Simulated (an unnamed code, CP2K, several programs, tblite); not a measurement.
Energy against volume for a 4-atom cell of Li3Bi (Fm-3m) from a materials database, at fixed shape and fractional coordinates, computed by several methods (PBE and r2SCAN, where shown, with plane waves in the unnamed code); the cell shown is that of r2SCAN. The symmetry is Fm-3m (No. 225, cubic); conventional cell a = 6.701 Å, 18.81 Å³ an atom. Li has 4 Li at 2.90 Å and 4 Bi at 2.90 Å; Li has 8 Li at 2.90 Å and 6 Bi at 3.35 Å; Bi has 14 Li at 2.90–3.35 Å. No spin polarisation and no zero-point or thermal motion. Energies count from each curve's lowest point; fits are third-order Birch-Murnaghan.

```
Li Bi
1.0
     0.00000    3.35069    3.35069
     3.35069    0.00000    3.35069
     3.35069    3.35069    0.00000
Li Bi
3 1
Direct
  0.75000 0.75000 0.75000
  0.50000 0.50000 0.50000
  0.25000 0.25000 0.25000
  0.00000 0.00000 0.00000
```

PBE/SZV (CP2K), on the shape of the cell shown:

| V (Å³/atom) | E (meV/atom) |
| --- | --- |
| 16.552 | 143.53 |
| 17.681 | 80.50 |
| 18.809 | 38.86 |
| 19.938 | 13.52 |
| 21.066 | 0.00 |

This method gives a far smaller gap than DFT in a full basis, or none.
The lowest point is an end point, so the minimum isn't bracketed.

GFN2-xTB (tblite), on the shape of the cell shown, as a cluster of 128 atoms at the zone centre:
```tsv
V (Å³/atom)	E (meV/atom)
16.552	130.16
17.681	53.59
18.809	13.94
19.938	0.00
21.066	3.77
```
This method gives a far smaller gap than DFT in a full basis, or none.
V₀ = 20.21 Å³ an atom and B₀ = 41 GPa.

Question: PBE/DZVP (CP2K), on the shape of the cell shown, gives
```
V (Å³/atom)  E (meV/atom)
     16.552         43.76
     17.681         13.05
     18.809          0.00
     19.938          0.22
     21.066         10.46
```
What equilibrium volume and bulk modulus follow?

Answer: V₀ = 19.34 Å³ an atom and B₀ = 28 GPa.

r2SCAN, on the shape of its own relaxed cell:
```
V (Å³/atom)  E (meV/atom)
     17.681          6.92
     18.245          1.64
     18.809          0.00
     19.374          1.50
     19.938          5.71
```
V₀ = 18.81 Å³ an atom and B₀ = 30 GPa.

GFN1-xTB (tblite), on the shape of the cell shown, as a cluster of 128 atoms at the zone centre:
```tsv
V (Å³/atom)	E (meV/atom)
16.552	238.30
17.681	143.49
18.809	76.83
19.938	30.76
21.066	0.00
```
This method gives a far smaller gap than DFT in a full basis, or none.
The lowest point is an end point, so the minimum isn't bracketed.

Spin-orbit coupling is left out; in compounds of Pb, Bi, Tl or Hg it can lower a gap by up to about 1 eV, split its edges or invert the bands.

Wall time of the runs, where recorded: r2SCAN single point in the unnamed code (5 runs, 4 atoms), 2.2 to 2.3 s each on 2 threads. They ran on Arm Neoverse V1. The times give a sense of scale. The hosts were shared with other jobs. The unnamed code was a development build.
